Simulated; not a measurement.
Crystal: SiO2.

```
CELL_PARAMETERS angstrom
4.91497 0.00000 0.00000
-2.45748 4.25649 0.00000
0.00000 0.00000 5.43130
ATOMIC_POSITIONS crystal
Si 0.46891 0.00000 0.33333
Si 0.00000 0.46891 0.66667
Si 0.53109 0.53109 0.00000
O 0.85583 0.58661 0.88178
O 0.73078 0.14417 0.54844
O 0.41339 0.26922 0.21511
O 0.14417 0.73078 0.45156
O 0.58661 0.85583 0.11822
O 0.26922 0.41339 0.78489
```

The cell comes from a database or a generator and needn't be the stable form of this composition.

- Program: an electronic-structure code
- Task: relaxation of cell and atoms
- Functional: PBE
- Dispersion: D3(BJ)
- Potentials or basis: built-in PAW
- Cutoff: 420 eV (not typed: the program's choice for these potentials)
- k mesh: 6 × 6 × 5
- Occupations: fermi-dirac, width 0.05 eV
- Spin: no spin polarisation

At the start: volume 12.63 Å³/atom.

Q: Where does the relaxation end?

A: It ends after 6 steps and the volume is 12.62 Å³/atom (-0.1 %); space group P3_121 (No. 152, to 0.05 Å).

The path:
| step | energy change (eV) | largest force (eV/Å) | volume (Å³) |
| --- | --- | --- | --- |
| 1 | 0.0000 | 0.2919 | 113.63 |
| 2 | -0.0130 | 0.1937 | 114.46 |
| 3 | -0.0181 | 0.0642 | 115.32 |
| 4 | -0.0293 | 0.0309 | 113.66 |
| 5 | -0.0298 | 0.0051 | 113.56 |
| 6 | -0.0295 | 0.0051 | 113.56 |

Final structure:
```xyz
9
Lattice="4.9174 0.0000 0.0000 -2.4587 4.2586 0.0000 0.0000 0.0000 5.4228" Properties=species:S:1:pos:R:3 pbc="T T T"
Si    2.2928    0.0000    1.8076
Si   -1.1464    1.9857    3.6152
Si    1.3123    2.2729    0.0000
O     2.7955    2.5115    4.8079
O     3.2360    0.5818    3.0003
O     1.3446    1.1652    1.1927
O    -1.1141    3.0933    2.4225
O     0.7773    3.6768    0.6149
O     0.3368    1.7470    4.2301
```

Caveat: the plane-wave basis is chosen anew once the cell has moved, so the energies of steps on either side of that aren't comparable; the pressure holds a Pulay correction of +0.6 GPa for the finite cutoff.

Time and hardware: the PBE+D3(BJ) cell relaxation behind this (9 atoms in its input) took 9.9 s of wall time on 4 threads of Intel Xeon Platinum 8488C (Sapphire Rapids), with a peak memory of 0.51 GiB. Command: `dft run input.yaml --threads 4 --pin off --max-ram 11264MiB --backend cpu --events-out ev --progress --plain --runs-dir out`. The host was shared, so the time is rough. The program was a development build.
